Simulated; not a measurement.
# SiP2O7: gradients and densities at the nuclei, part 2 of 2

What field gradients would nuclear probes meet in SiP2O7? The gradients are computed first, then checked by further runs. The cell is a computed entry of the Materials Project. Planned: a single point, then r2SCAN.

DFT, PBE, plane-wave PAW, default files, scalar-relativistic, as far as a step names no other. The steps go on from the part before.

## 3. Functional r2SCAN

File input.yaml:

```yaml
crystal:
  lattice:
    - [7.733667, 0.0, 0.0]
    - [0.0, 7.733667, 0.0]
    - [0.0, 0.0, 7.733667]
  atoms:
    - { symbol: Si, position: [0.0, 0.0, 0.0] }
    - { symbol: Si, position: [0.5, 0.0, 0.5] }
    - { symbol: Si, position: [0.5, 0.5, 0.0] }
    - { symbol: Si, position: [0.0, 0.5, 0.5] }
    - { symbol: P, position: [0.619006, 0.880994, 0.119006] }
    - { symbol: P, position: [0.880994, 0.119006, 0.619006] }
    - { symbol: P, position: [0.119006, 0.619006, 0.880994] }
    - { symbol: P, position: [0.380994, 0.380994, 0.380994] }
    - { symbol: P, position: [0.619006, 0.619006, 0.619006] }
    - { symbol: P, position: [0.880994, 0.380994, 0.119006] }
    - { symbol: P, position: [0.119006, 0.880994, 0.380994] }
    - { symbol: P, position: [0.380994, 0.119006, 0.880994] }
    - { symbol: O, position: [0.9391, 0.195244, 0.101233] }
    - { symbol: O, position: [0.4391, 0.304756, 0.898767] }
    - { symbol: O, position: [0.0609, 0.695244, 0.398767] }
    - { symbol: O, position: [0.304756, 0.898767, 0.4391] }
    - { symbol: O, position: [0.398767, 0.0609, 0.695244] }
    - { symbol: O, position: [0.898767, 0.4391, 0.304756] }
    - { symbol: O, position: [0.195244, 0.101233, 0.9391] }
    - { symbol: O, position: [0.101233, 0.9391, 0.195244] }
    - { symbol: O, position: [0.695244, 0.398767, 0.0609] }
    - { symbol: O, position: [0.804756, 0.601233, 0.5609] }
    - { symbol: O, position: [0.601233, 0.5609, 0.804756] }
    - { symbol: O, position: [0.5609, 0.804756, 0.601233] }
    - { symbol: O, position: [0.5, 0.5, 0.5] }
    - { symbol: O, position: [0.0, 0.5, 0.0] }
    - { symbol: O, position: [0.0, 0.0, 0.5] }
    - { symbol: O, position: [0.5, 0.0, 0.0] }
    - { symbol: O, position: [0.4391, 0.195244, 0.398767] }
    - { symbol: O, position: [0.398767, 0.4391, 0.195244] }
    - { symbol: O, position: [0.195244, 0.398767, 0.4391] }
    - { symbol: O, position: [0.304756, 0.601233, 0.9391] }
    - { symbol: O, position: [0.898767, 0.0609, 0.804756] }
    - { symbol: O, position: [0.804756, 0.898767, 0.0609] }
    - { symbol: O, position: [0.101233, 0.5609, 0.695244] }
    - { symbol: O, position: [0.601233, 0.9391, 0.304756] }
    - { symbol: O, position: [0.695244, 0.101233, 0.5609] }
    - { symbol: O, position: [0.9391, 0.304756, 0.601233] }
    - { symbol: O, position: [0.5609, 0.695244, 0.101233] }
    - { symbol: O, position: [0.0609, 0.804756, 0.898767] }
kpoints:
  mp_grid: { grid: [3, 3, 3] }
scf:
  occupations: { method: fermi_dirac, width: 0.02 }
hamiltonian:
  xc: r2scan
  pseudopotentials: { kind: paw }
output:
  forces: true
  stress: true
  populations: true
  efg: { quadrupole_moments_barn: { O: -0.02558 }, contact_densities: true }
```

Started as:

```sh
$ dft run input.yaml --threads 1 --pin off --max-ram 2560MiB --backend cpu --events-out ev --progress --plain --runs-dir out
```

Output:

```text
Warning: RAYON_NUM_THREADS=1 ignored (pool sized by the plan → 1); use --threads N
Engine: dft, aarch64-unknown-linux-gnu
Pseudopotentials: kind: paw
Pseudopotential: Si, paw, valence charge 4, recommended cutoff 500 eV (meta_gga), Si.paw
Pseudopotential: P, paw, valence charge 5, recommended cutoff 500 eV (meta_gga), P.paw
Pseudopotential: O, paw, valence charge 6, recommended cutoff 500 eV (meta_gga), O.paw
Functional definition: r2SCAN
  parameter k0 = 0.174
  parameter k1 = 0.065
  parameter a1 = 4.9479
  exchange = r2scan_x(k0 = k0, k1 = k1, a1 = a1)
  correlation = r2scan_c
Crystal: 40 atoms, lattice volume = 462.548 Å³
Basis set: ecut = 500 eV, 11753 PW (Γ), exchange–correlation on 240×240×240 points (64 copies of the dense FFT grid, shifted against one another)
Bands: 152, of which v1, the nominal top of the filled ones, is band 112 counted from 1 (111 counted from 0)
Symmetry: 24 space group operations
Space group: Pa-3 (ITA 205), of the structure as read, at distance tolerance 7.7e-5 Å
k-points: 4 of 27
Non-local potential: Si, projectors of the file, l = 0: 2, l = 1: 2, l = 2: 2
Non-local potential: P, projectors of the file, l = 0: 2, l = 1: 2, l = 2: 2
Non-local potential: O, projectors of the file, l = 0: 2, l = 1: 2, l = 2: 1
PAW form: soft (Blöchl's): semilocal exchange-correlation on the pseudo side does not see the compensation charge
PAW frozen core: Si, regenerated for the run's functional (the file was generated under x = pbe(κ = 0.804, μ = 0.2195149727645171), c = pbe(β = 0.06672455060314922))
PAW frozen core: P, regenerated for the run's functional (the file was generated under x = pbe(κ = 0.804, μ = 0.2195149727645171), c = pbe(β = 0.06672455060314922))
PAW frozen core: O, regenerated for the run's functional (the file was generated under x = pbe(κ = 0.804, μ = 0.2195149727645171), c = pbe(β = 0.06672455060314922))
PAW one-centre angular grid: Si, 302 points (default); XC on 160 Gauss nodes
PAW one-centre angular grid: P, 302 points (default); XC on 160 Gauss nodes
PAW one-centre angular grid: O, 302 points (default); XC on 160 Gauss nodes
Initial density: superposition of atomic densities (neutral atoms: chi_scale 0, normalization atom), corrected by the library's trained network
Initial wavefunctions: pseudopotential atomic-orbital guess
Functional: x = r2scan, c = r2scan; τ floored in thin density (d = 2e-4 eV/Å³)
SCF iter   1: F=—  HF=-24574.545787 eV  |F-HF|=—  |Δ(HF+E_count)|=         —  Δρ=1.02e-2  dr2=4.59e-1  dr2_τ=4.11e0  ethr=1.77e-3  ⟨swp⟩=7.0  Hψ=3197  notcnv=0  defer=84
preconditioner: auto → Resta (q_TF=auto, 2.418 Å⁻¹)  ε∞=2.9  [insulator: Δε(μ)=6.331 eV  Ē_g=18.623 eV  σ=0.020 eV  W_gap=1.00  n_scr=92 (ndim 8)  ℏωp=25.8 eV  f_vac=0.150  D(μ)=0.00/eV (n_scr^D=0)  ε∞_Penn≈2.9]
SCF iter   2: F=—  HF=-24575.658982 eV  |F-HF|=—  |Δ(HF+E_count)|=    1.11e0  Δρ=5.74e-3  dr2=9.72e-2  dr2_τ=9.71e-3  ethr=2.05e-4  ⟨swp⟩=3.0  Hψ=1184  notcnv=0  defer=142
SCF iter   3: F=—  HF=-24575.648045 eV  |F-HF|=—  |Δ(HF+E_count)|=   1.09e-2  Δρ=1.20e-3  dr2=4.24e-3  dr2_τ=9.44e-4  ethr=4.34e-5  ⟨swp⟩=3.0  Hψ=830  notcnv=0  defer=142
SCF iter   4: F=—  HF=-24575.648362 eV  |F-HF|=—  |Δ(HF+E_count)|=   3.17e-4  Δρ=2.24e-4  dr2=9.09e-5  dr2_τ=2.97e-5  ethr=1.89e-6  ⟨swp⟩=2.0  Hψ=928  notcnv=0  defer=142
SCF iter   5: F=—  HF=-24575.648053 eV  |F-HF|=—  |Δ(HF+E_count)|=   3.09e-4  Δρ=9.90e-5  dr2=3.00e-5  dr2_τ=5.28e-6  ethr=4.06e-8  ⟨swp⟩=2.8  Hψ=997  notcnv=0  defer=142
SCF iter   6: F=—  HF=-24575.648053 eV  |F-HF|=—  |Δ(HF+E_count)|=   4.62e-7  Δρ=2.15e-5  dr2=1.49e-6  dr2_τ=2.85e-7  ethr=1.34e-8  ⟨swp⟩=2.0  Hψ=947  notcnv=0  defer=142
SCF iter   7: F=—  HF=-24575.648053 eV  |F-HF|=—  |Δ(HF+E_count)|=   4.87e-7  Δρ=5.46e-6  dr2=1.16e-7  dr2_τ=6.97e-9  ethr=6.64e-10  ⟨swp⟩=3.0  Hψ=1055  notcnv=0  defer=142
SCF iter   8: F=-24575.648054 eV  HF=-24575.648054 eV  |F-HF|=4.00e-9  |Δ(HF+E_count)|=   1.07e-7  Δρ=1.86e-6  dr2=1.43e-8  dr2_τ=1.09e-9  ethr=4.46e-11  ⟨swp⟩=16.5  Hψ=3952  notcnv=0
SCF 1 converged in 8 iterations: F = -24575.648054 eV  dr2 = 1.43e-8
SCF converged after 8 iterations
Free energy (F): -24575.648054 eV
Harris-Foulkes:  -24575.648054 eV  (|F-HF|=4.00e-9)
Internal energy: -24575.648054 eV  (E = F + TS)
E sigma→0 (E₀):  -24575.648054 eV
Fermi energy:    6.575050 eV
--- Per-component energies (eV) ---
[... 16 lines left out ...]
--- Forces (eV/Å), atoms counted from 1 ---
  atom   1  Si     0.00000000    -0.00000000    -0.00000000
  atom   2  Si     0.00000000    -0.00000000    -0.00000000
  atom   3  Si     0.00000000    -0.00000000     0.00000000
  atom   4  Si     0.00000000    -0.00000000    -0.00000000
  atom   5  P      0.07094999    -0.07094999     0.07094999
  atom   6  P     -0.07094999     0.07094999     0.07094999
  atom   7  P      0.07094999     0.07094999    -0.07094999
  atom   8  P     -0.07094999    -0.07094999    -0.07094999
  atom   9  P      0.07094999     0.07094999     0.07094999
  atom  10  P     -0.07094999    -0.07094999     0.07094999
  atom  11  P      0.07094999    -0.07094999    -0.07094999
  atom  12  P     -0.07094999     0.07094999    -0.07094999
  atom  13  O     -0.07960056     0.23576020    -0.05370639
  atom  14  O     -0.07960056    -0.23576020     0.05370639
  atom  15  O      0.07960056     0.23576020     0.05370639
  atom  16  O     -0.23576020     0.05370639    -0.07960056
  atom  17  O      0.05370639     0.07960056     0.23576020
  atom  18  O      0.05370639    -0.07960056    -0.23576020
  atom  19  O      0.23576020    -0.05370639    -0.07960056
  atom  20  O     -0.05370639    -0.07960056     0.23576020
  atom  21  O      0.23576020     0.05370639     0.07960056
  atom  22  O     -0.23576020    -0.05370639     0.07960056
  atom  23  O     -0.05370639     0.07960056    -0.23576020
  atom  24  O      0.07960056    -0.23576020    -0.05370639
  atom  25  O      0.00000000    -0.00000000     0.00000000
  atom  26  O      0.00000000     0.00000000    -0.00000000
  atom  27  O      0.00000000    -0.00000000     0.00000000
  atom  28  O      0.00000000    -0.00000000     0.00000000
  atom  29  O     -0.07960056     0.23576020     0.05370639
  atom  30  O      0.05370639    -0.07960056     0.23576020
  atom  31  O      0.23576020     0.05370639    -0.07960056
  atom  32  O     -0.23576020    -0.05370639    -0.07960056
  atom  33  O      0.05370639     0.07960056    -0.23576020
  atom  34  O     -0.23576020     0.05370639     0.07960056
  atom  35  O     -0.05370639     0.07960056     0.23576020
  atom  36  O     -0.05370639    -0.07960056    -0.23576020
  atom  37  O      0.23576020    -0.05370639     0.07960056
  atom  38  O     -0.07960056    -0.23576020    -0.05370639
  atom  39  O      0.07960056     0.23576020    -0.05370639
  atom  40  O      0.07960056    -0.23576020     0.05370639
  max |Σ_I F_I| component: 4.44e-16 eV/Å
--- Stress (GPa, compression-positive) ---
       -5.590136      -0.000000       0.000000
       -0.000000      -5.590136       0.000000
        0.000000       0.000000      -5.590136
  P = ⅓ Tr σ = -5.5901 GPa (-55.901 kbar)
--- PAW observables at the nuclei: V_zz in 10²¹ V/m², potentials from the cell's mean, atoms counted from 1 ---
  atom   1  Si V_zz =    -0.007150   η = 0.0000   by run symmetry: allowed
            electrostatic potential = -1352.464694 V   contact ρ = 12775.375838 e/Å³
  atom   2  Si V_zz =    -0.007150   η = 0.0000   by run symmetry: allowed
            electrostatic potential = -1352.464694 V   contact ρ = 12775.375838 e/Å³
  atom   3  Si V_zz =    -0.007150   η = 0.0000   by run symmetry: allowed
            electrostatic potential = -1352.464694 V   contact ρ = 12775.375838 e/Å³
  atom   4  Si V_zz =    -0.007150   η = 0.0000   by run symmetry: allowed
            electrostatic potential = -1352.464694 V   contact ρ = 12775.375838 e/Å³
  atom   5  P  V_zz =    +4.919837   η = 0.0000   by run symmetry: allowed
            electrostatic potential = -1486.611887 V   contact ρ = 15979.507872 e/Å³
  atom   6  P  V_zz =    +4.919837   η = 0.0000   by run symmetry: allowed
            electrostatic potential = -1486.611887 V   contact ρ = 15979.507872 e/Å³
  atom   7  P  V_zz =    +4.919837   η = 0.0000   by run symmetry: allowed
            electrostatic potential = -1486.611887 V   contact ρ = 15979.507872 e/Å³
  atom   8  P  V_zz =    +4.919837   η = 0.0000   by run symmetry: allowed
            electrostatic potential = -1486.611887 V   contact ρ = 15979.507872 e/Å³
  atom   9  P  V_zz =    +4.919837   η = 0.0000   by run symmetry: allowed
            electrostatic potential = -1486.611887 V   contact ρ = 15979.507872 e/Å³
  atom  10  P  V_zz =    +4.919837   η = 0.0000   by run symmetry: allowed
            electrostatic potential = -1486.611887 V   contact ρ = 15979.507872 e/Å³
  atom  11  P  V_zz =    +4.919837   η = 0.0000   by run symmetry: allowed
            electrostatic potential = -1486.611887 V   contact ρ = 15979.507872 e/Å³
  atom  12  P  V_zz =    +4.919837   η = 0.0000   by run symmetry: allowed
            electrostatic potential = -1486.611887 V   contact ρ = 15979.507872 e/Å³
  atom  13  O  V_zz =   +13.524579   η = 0.1107   by run symmetry: allowed   C_q = -8.3652 MHz
            electrostatic potential = -619.998835 V   contact ρ = 2148.703995 e/Å³
  atom  14  O  V_zz =   +13.524579   η = 0.1107   by run symmetry: allowed   C_q = -8.3652 MHz
            electrostatic potential = -619.998835 V   contact ρ = 2148.703995 e/Å³
  atom  15  O  V_zz =   +13.524579   η = 0.1107   by run symmetry: allowed   C_q = -8.3652 MHz
            electrostatic potential = -619.998835 V   contact ρ = 2148.703995 e/Å³
  atom  16  O  V_zz =   +13.524579   η = 0.1107   by run symmetry: allowed   C_q = -8.3652 MHz
            electrostatic potential = -619.998835 V   contact ρ = 2148.703995 e/Å³
  atom  17  O  V_zz =   +13.524579   η = 0.1107   by run symmetry: allowed   C_q = -8.3652 MHz
            electrostatic potential = -619.998835 V   contact ρ = 2148.703995 e/Å³
  atom  18  O  V_zz =   +13.524579   η = 0.1107   by run symmetry: allowed   C_q = -8.3652 MHz
            electrostatic potential = -619.998835 V   contact ρ = 2148.703995 e/Å³
  atom  19  O  V_zz =   +13.524579   η = 0.1107   by run symmetry: allowed   C_q = -8.3652 MHz
            electrostatic potential = -619.998835 V   contact ρ = 2148.703995 e/Å³
  atom  20  O  V_zz =   +13.524579   η = 0.1107   by run symmetry: allowed   C_q = -8.3652 MHz
            electrostatic potential = -619.998835 V   contact ρ = 2148.703995 e/Å³
  atom  21  O  V_zz =   +13.524579   η = 0.1107   by run symmetry: allowed   C_q = -8.3652 MHz
            electrostatic potential = -619.998835 V   contact ρ = 2148.703995 e/Å³
  atom  22  O  V_zz =   +13.524579   η = 0.1107   by run symmetry: allowed   C_q = -8.3652 MHz
            electrostatic potential = -619.998835 V   contact ρ = 2148.703995 e/Å³
  atom  23  O  V_zz =   +13.524579   η = 0.1107   by run symmetry: allowed   C_q = -8.3652 MHz
            electrostatic potential = -619.998835 V   contact ρ = 2148.703995 e/Å³
  atom  24  O  V_zz =   +13.524579   η = 0.1107   by run symmetry: allowed   C_q = -8.3652 MHz
            electrostatic potential = -619.998835 V   contact ρ = 2148.703995 e/Å³
  atom  25  O  V_zz =   +16.872802   η = 0.0000   by run symmetry: allowed   C_q = -10.4362 MHz
            electrostatic potential = -618.617824 V   contact ρ = 2147.332943 e/Å³
  atom  26  O  V_zz =   +16.872802   η = 0.0000   by run symmetry: allowed   C_q = -10.4362 MHz
            electrostatic potential = -618.617824 V   contact ρ = 2147.332943 e/Å³
  atom  27  O  V_zz =   +16.872802   η = 0.0000   by run symmetry: allowed   C_q = -10.4362 MHz
            electrostatic potential = -618.617824 V   contact ρ = 2147.332943 e/Å³
  atom  28  O  V_zz =   +16.872802   η = 0.0000   by run symmetry: allowed   C_q = -10.4362 MHz
            electrostatic potential = -618.617824 V   contact ρ = 2147.332943 e/Å³
  atom  29  O  V_zz =   +13.524579   η = 0.1107   by run symmetry: allowed   C_q = -8.3652 MHz
            electrostatic potential = -619.998835 V   contact ρ = 2148.703995 e/Å³
  atom  30  O  V_zz =   +13.524579   η = 0.1107   by run symmetry: allowed   C_q = -8.3652 MHz
            electrostatic potential = -619.998835 V   contact ρ = 2148.703995 e/Å³
  atom  31  O  V_zz =   +13.524579   η = 0.1107   by run symmetry: allowed   C_q = -8.3652 MHz
            electrostatic potential = -619.998835 V   contact ρ = 2148.703995 e/Å³
  atom  32  O  V_zz =   +13.524579   η = 0.1107   by run symmetry: allowed   C_q = -8.3652 MHz
            electrostatic potential = -619.998835 V   contact ρ = 2148.703995 e/Å³
  atom  33  O  V_zz =   +13.524579   η = 0.1107   by run symmetry: allowed   C_q = -8.3652 MHz
            electrostatic potential = -619.998835 V   contact ρ = 2148.703995 e/Å³
  atom  34  O  V_zz =   +13.524579   η = 0.1107   by run symmetry: allowed   C_q = -8.3652 MHz
            electrostatic potential = -619.998835 V   contact ρ = 2148.703995 e/Å³
  atom  35  O  V_zz =   +13.524579   η = 0.1107   by run symmetry: allowed   C_q = -8.3652 MHz
            electrostatic potential = -619.998835 V   contact ρ = 2148.703995 e/Å³
  atom  36  O  V_zz =   +13.524579   η = 0.1107   by run symmetry: allowed   C_q = -8.3652 MHz
            electrostatic potential = -619.998835 V   contact ρ = 2148.703995 e/Å³
  atom  37  O  V_zz =   +13.524579   η = 0.1107   by run symmetry: allowed   C_q = -8.3652 MHz
            electrostatic potential = -619.998835 V   contact ρ = 2148.703995 e/Å³
  atom  38  O  V_zz =   +13.524579   η = 0.1107   by run symmetry: allowed   C_q = -8.3652 MHz
            electrostatic potential = -619.998835 V   contact ρ = 2148.703995 e/Å³
  atom  39  O  V_zz =   +13.524579   η = 0.1107   by run symmetry: allowed   C_q = -8.3652 MHz
            electrostatic potential = -619.998835 V   contact ρ = 2148.703995 e/Å³
  atom  40  O  V_zz =   +13.524579   η = 0.1107   by run symmetry: allowed   C_q = -8.3652 MHz
            electrostatic potential = -619.998835 V   contact ρ = 2148.703995 e/Å³
--- Band table (eV) ---
[... 4 lines left out ...]
--- Löwdin populations: 40 sites ---
  site symbol       q [e]
     0     Si      2.2212
     1     Si      2.2212
     2     Si      2.2212
     3     Si      2.2212
     4      P      2.6674
     5      P      2.6674
     6      P      2.6674
     7      P      2.6674
     8      P      2.6674
     9      P      2.6674
    10      P      2.6674
    11      P      2.6674
    12      O      6.7883
    13      O      6.7883
    14      O      6.7883
    15      O      6.7883
    16      O      6.7883
    17      O      6.7883
    18      O      6.7883
    19      O      6.7883
    20      O      6.7883
    21      O      6.7883
    22      O      6.7883
    23      O      6.7883
    24      O      6.7890
    25      O      6.7890
    26      O      6.7890
    27      O      6.7890
    28      O      6.7883
    29      O      6.7883
    30      O      6.7883
    31      O      6.7883
    32      O      6.7883
    33      O      6.7883
    34      O      6.7883
    35      O      6.7883
    36      O      6.7883
    37      O      6.7883
    38      O      6.7883
    39      O      6.7883
  spilling = 0.016522 (of n_electrons = 224.000000)
```

Run time: 84 s. Hardware: 1 thread of Arm Neoverse V1, shared host; peak memory 1.7 GiB.

State: gap on the mesh 6.32 eV, largest force 0.255 eV/Å, pressure -5.6 GPa.

What changed since step 2 (V_zz in 10²¹ V/m²):

```csv
site,atoms,"V_zz, PBE","V_zz, r2SCAN","η, PBE","η, r2SCAN"
Si,"1, 2, 3, …",0.017,-0.007,0.00,0.00
P,"5, 6, 7, …",4.64,4.92,0.00,0.00
O13,"13, 14, 15, …",13.41,13.52,0.11,0.11
O25,"25, 26, 27, …",16.65,16.87,0.00,0.00
```

The sizes of the gradients above 0.15 moved by 1.3 % in the median, 6 % at the site that moves most (small gradients counted from 0.15; P, 4.64 to 4.92). The cutoff follows the datasets, from 420 to 500 eV.

## 4. Simulated spectra, from step 2

¹⁷O (I = 5/2, Q = -25.58 mb) in zero field: pure quadrupole lines, for atoms at rest. Strengths are squared matrix elements for a powder, against the strongest line of the same site.

```csv
site,count,line (MHz),strength
O13,24,1.26,1.00
O13,24,2.48,0.63
O25,4,1.54,1.00
O25,4,3.09,0.62
```

## 5. What came out

The summary covers parts 1 to 2.

```
                                 quantity                                                                                                      value
                           state (step 2)                                        gap on the mesh 5.51 eV, largest force 0.136 eV/Å, pressure 1.1 GPa
         V_zz by site, step 2 (10²¹ V/m²)                                                                     Si 0.017, P 4.64, O13 13.41, O25 16.65
              largest C_Q in size, step 2                                                                                       10.3 MHz, ¹⁷O at O25
step 3 (functional r2SCAN) against step 2  1.3 % in the median, 6 % at the site that moves most (small gradients counted from 0.15; P, 4.64 to 4.92)
```

In words: The largest gradient sits at O25 (2 P at 1.59 Å, angle 180°). Going from PBE to r2SCAN moves the gradients by up to 6 % at the worst site (1.3 % in the median). The ¹⁷O zero-field lines reach up to 3.09 MHz, for nuclei at rest; thermal motion mostly lowers such lines a little.

The gaps are Kohn-Sham values of a semilocal functional, not quasiparticle or optical gaps. Such gaps usually fall short of the measured ones.
